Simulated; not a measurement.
**CuAgS single point**

Input file of the program:

```yaml
crystal:
  lattice:
    - [2.0228322, 3.29763012, 0.0]
    - [2.0228322, -3.29763012, 0.0]
    - [0.0, 0.0, -7.9408249]
  atoms:
    - { symbol: Cu, position: [0.4328, 0.5672, 0.7514] }
    - { symbol: Cu, position: [0.5672, 0.4328, 0.2514] }
    - { symbol: Ag, position: [0.995, 0.005, 0.5] }
    - { symbol: Ag, position: [0.005, 0.995, 0.0] }
    - { symbol: S, position: [0.7859, 0.2141, 0.7516] }
    - { symbol: S, position: [0.2141, 0.7859, 0.2516] }
kpoints:
  mp_grid: { grid: [6, 6, 3], shift: [0, 0, 0] }
  band_path:
    path:
      - [0.0, 0.0, 0.0]
      - [0.5, -0.5, 0.0]
      - [0.65592898, -0.34407102, 0.0]
      - [0.34407102, 0.34407102, 0.0]
      - [0.0, 0.0, 0.0]
      - [0.0, 0.0, -0.5]
      - [0.34407102, 0.34407102, -0.5]
      - [0.65592898, -0.34407102, -0.5]
      - [0.5, -0.5, -0.5]
      - [0.5, -0.5, 0.0]
      - [0.0, 0.0, 0.0]
    npoints: 6
magnetization:
  spin_polarized: true
scf:
  occupations: { method: fermi_dirac }
  lower_state_search: "off"
  max_iter: 200
hamiltonian:
  pseudopotentials: { kind: paw }
  xc: pbe
  hubbard:
    projectors: all-electron-ortho-atomic
    sites: [{ species: Cu, l: d, u: 2.89, j: 0.81 }]
basis:
  ecutwfc: 420
  fft_grid_basis: typed
output:
  forces: true
  stress: true
  eigenvalues: true
  bader: true
  populations: true
  elf: true
  write_potential: true
  volumetric_format: npy
  dos:
    e_range: [-12, 8]
    de: 0.05
    projected: { site_lists: { Ag: [Ag], Cu: [Cu], S: [S] } }
checkpoint:
  read: saved_state
```

The run starts from an earlier solution of this cell. The state carries no moments; the state need not be the lowest.

Parts of the output:

```
Cu: projections on atomic orbitals take those of the free atom [Ne] 3s2 3p6 3d10 4s1, of charge +0.00 (hamiltonian.pseudopotentials.projection_atoms); the dataset's partial waves leave at most 2.0e-6 of an orbital's norm unspanned inside its sphere
Ag: projections on atomic orbitals take those of the free atom [Ar 3d10] 4s2 4p6 4d10 5s1, of charge +0.00 (hamiltonian.pseudopotentials.projection_atoms); the dataset's partial waves leave at most 1.2e-5 of an orbital's norm unspanned inside its sphere
S: projections on atomic orbitals take those of the free atom [Ne] 3s2 3p4, of charge +0.00 (hamiltonian.pseudopotentials.projection_atoms); the dataset's partial waves leave at most 1.6e-7 of an orbital's norm unspanned inside its sphere
Pseudopotentials: kind: paw
Pseudopotential: Cu, paw, valence charge 19, recommended cutoff 420 eV (normal), Cu.paw
Pseudopotential: Ag, paw, valence charge 19, recommended cutoff 420 eV (normal), Ag.paw
Pseudopotential: S, paw, valence charge 6, recommended cutoff 420 eV (normal), S.paw
Functional definition: PBE
  exchange = pbe_x(kappa = kappa, mu = beta*pi^2/3)
  correlation = pbe_c(beta = beta)
Crystal: 6 atoms, lattice volume = 105.939 Å³
Basis set: ecut = 420 eV, 2079 PW (Γ), exchange–correlation on 54×54×108 points (8 copies of the dense FFT grid, shifted against one another)
Bands: 53, of which v1, the nominal top of the filled ones, is band 44 counted from 1 (43 counted from 0)
Symmetry: 4 space group operations
Space group: Cmc21 (ITA 36), of the structure as read, at distance tolerance 4.7e-5 Å
k-points: 26 of 108 (time reversal used)
Initial density: read from a saved state, or passed on in memory by an earlier SCF of this step, an earlier step, the calling program or the single point that the run made first
Functional: x = pbe(κ = 0.804, μ = 0.2195), c = pbe(β = 0.0667)
SCF iter   1: F=—  Δρ=1.84e-3  dr2=1.34e-3  dr2_m=0.00e0  M=0.000 μB ∫|m|=0.000 μB
SCF iter   2: F=—  Δρ=1.32e-3  dr2=7.37e-4  dr2_m=0.00e0  M=0.000 μB ∫|m|=0.000 μB
SCF iter   3: F=—  Δρ=2.89e-4  dr2=2.11e-4  dr2_m=0.00e0  M=0.000 μB ∫|m|=0.000 μB
SCF iter   4: F=—  Δρ=7.24e-5  dr2=1.44e-5  dr2_m=0.00e0  M=0.000 μB ∫|m|=0.000 μB
SCF iter   5: F=—  Δρ=2.82e-5  dr2=3.90e-6  dr2_m=0.00e0  M=0.000 μB ∫|m|=0.000 μB
SCF iter   6: F=—  Δρ=1.42e-5  dr2=7.95e-7  dr2_m=0.00e0  M=0.000 μB ∫|m|=0.000 μB
SCF iter   7: F=—  Δρ=8.79e-6  dr2=2.51e-7  dr2_m=0.00e0  M=0.000 μB ∫|m|=0.000 μB
SCF iter   8: F=-30235.7440 eV  Δρ=8.61e-7  dr2=3.04e-9  dr2_m=0.00e0  M=0.000 μB ∫|m|=0.000 μB
Magnetization: 0.0000 μB (44.0000 up, 44.0000 down)
Absolute magnetization: 0.0000 μB (∫|ρ↑−ρ↓|)
Spin contamination: 0.0000 ħ² per cell (⟨S²⟩ above its minimum at these occupations)
Per-site moments (μB) at R_I (Å): [(0.0, 0.9252), (0.0, 0.9252), (0.0, 1.0014), (0.0, 1.0014), (0.0, 0.9252), (0.0, 0.9252)]
Free energy (F): -30235.7440 eV
Harris-Foulkes:  -30235.7440 eV  (|F-HF|=1.70e-9)
Internal energy: -30235.7425 eV  (E = F + TS)
E sigma→0 (E₀):  -30235.7432 eV
Entropy (-TS):   -0.0014 eV (-0.241 meV/atom)
Fermi energy:    11.8157 eV
--- Per-component energies (eV) ---
  E_band       = -1549.1426
  E_kinetic    = 1872.5755
  E_local      = -16118.7821  (includes V_loc(G=0)·N_el)
  E_nonlocal   = 1016.2698
  E_hartree    = 7169.9487
  E_xc         = -740.5842
  E_vxc        = -872.5190  (∫ρ·V_xc dr)
  E_hubbard    = 0.3601  (on-site DFT+U / exact-exchange correction)
  E_vhub       = -19.7120  (the Hubbard potential's part of the band-sum identity)
  E_paw        = -12347.2566  (= ΣΔE_a)
  E_vpaw       = -1766.8725  (= ΣTr[D̂ρ^β])
  E_aug_tail   = 0.0012  (compensation charges beyond the density's cutoff)
  E_ewald      = -11088.2750
  E_smearing   = -0.0014  (= −TS)
--- Stress (GPa, compression-positive) ---
        3.5856       0.0000       0.0000
        0.0000       3.7388       0.0000
        0.0000       0.0000       3.5497
  P = ⅓ Tr σ = 3.6247 GPa (36.247 kbar)
--- Löwdin populations: 6 sites ---
  site symbol       q [e]    m [muB]
     0     Cu     18.5094     0.0000
     1     Cu     18.5094     0.0000
     2     Ag     18.5553     0.0000
     3     Ag     18.5553     0.0000
     4      S      6.6829     0.0000
     5      S      6.6829     0.0000
  spilling = 0.0057 (of n_electrons = 88.0000)
--- Bader charges: 6 sites ---
  site symbol  charge [e]  shift [e]    m [muB]
     0     Cu      0.3818     0.0005     0.0000
     1     Cu      0.3818     0.0005     0.0000
     2     Ag      0.3142     0.0029     0.0000
     3     Ag      0.3142     0.0029     0.0000
     4      S     -0.6960     0.0023     0.0000
     5      S     -0.6960     0.0023     0.0000
```

Origin: a database entry at a rescaled volume. Caveats: the input typed no starting moments.

Run time: the run behind this (6 atoms in its input) took 54 s of wall time on one thread (processor not recorded). The program was a development build.
